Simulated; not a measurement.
FeSi2

**The experiment.** The Crystallography Open Database holds a cell as deposited of tetragonal FeSi2 (space group P4/mmm), temperature not stated (2012, doi:10.1127/0935-1221/2012/0024-2237): a, c = 2.696, 5.147 Å, 12.47 Å³/atom.

Level of theory: DFT, PBE, scalar-relativistic, collinear spin; plane waves to 420 eV with PAW datasets, Γ-centred 12×12×8 mesh, 0.05 eV Gaussian smearing; PAW files: the program's generated set soft_2.

```yaml
crystal:
  lattice:
    - [2.70310, 0.00000, 0.00000]
    - [0.00000, 2.70310, 0.00000]
    - [0.00000, 0.00000, 5.13952]
  atoms:
    - { symbol: Fe, position: [0.00000, 0.00000, 0.00000] }
    - { symbol: Si, position: [0.50000, 0.50000, 0.27230] }
    - { symbol: Si, position: [0.50000, 0.50000, 0.72770] }
```

The chain of runs began from a cell as deposited in COD, expanded in volume.

Magnetic state: weakly polarised, site spin moments Fe 0.07 μB.

The cell above was scaled in volume, and shape and atoms were relaxed at each volume within its symmetry. Energies are counted from the cell above.

Cell and atoms are those of this level's equilibrium.

```tsv
V (Å³/atom)	ΔE (meV/atom)	P (GPa)	largest moment (μB)
11.83	?	?	?
12.02	12.2	8.1	0.05
12.27	3.0	3.8	0.06
12.52	0.0	0.0	0.07
12.77	2.7	-3.4	0.09
13.02	10.5	-6.3	0.15
13.39	30.0	-10.2	0.21
13.77	57.5	-13.4	0.22
```

Q: Fill in the withheld row.

A: ΔE (meV/atom): 23.8, P (GPa): 11.6, largest moment (μB): 0.04.

Q: What do the points give for the equilibrium volume, the bulk modulus and its pressure derivative (third-order Birch–Murnaghan)?

A: V0 = 12.52 Å³/atom, B0 = 180 GPa, B0′ = 5.4.

The magnetic state changes along the curve.

B0·V0 = 179.5 GPa × 12.52 Å³ = 14.03 eV/atom sets the scale: near the minimum ΔE ≈ ½ B0 V0 x², with x = V/V0 − 1, and a pressure of 1.8 GPa squeezes the volume by about 1 %. At the ends of the curve: x = −5.5 % predicts 21.1 meV/atom and the run gives 23.8; x = +10.0 % predicts 70.4 meV/atom and the run gives 57.5. Compression costs more and expansion less than the parabola says, since the crystal stiffens as it shrinks; B0′ measures that.

**Against experiment.** PBE gives 2.703, 5.140 Å and 12.52 Å³/atom, +0.4 % in volume (+0.1 % in length) from the database's cell. Agreement this close is partly luck: the calculation is for a static lattice, the crystal has zero-point motion and thermal expansion.

The run wasn't fully tested for a lower electronic state. So small a moment in a metal hangs on mesh and smearing, and semilocal functionals can overstate it, so the real crystal may have none. Site moments are of spin, integrated over atomic spheres.

Time and hardware: 8 of the runs behind this (inputs of 3 atoms) took 15 to 18 s of wall time each (median 17 s), on 4 threads of Arm Neoverse V1. Launch command: `dft run input.yaml --threads 4 --pin off --max-ram 7168MiB --backend cpu --events-out ev --progress --plain --runs-dir out`. The hosts were shared, and the program was a development build.
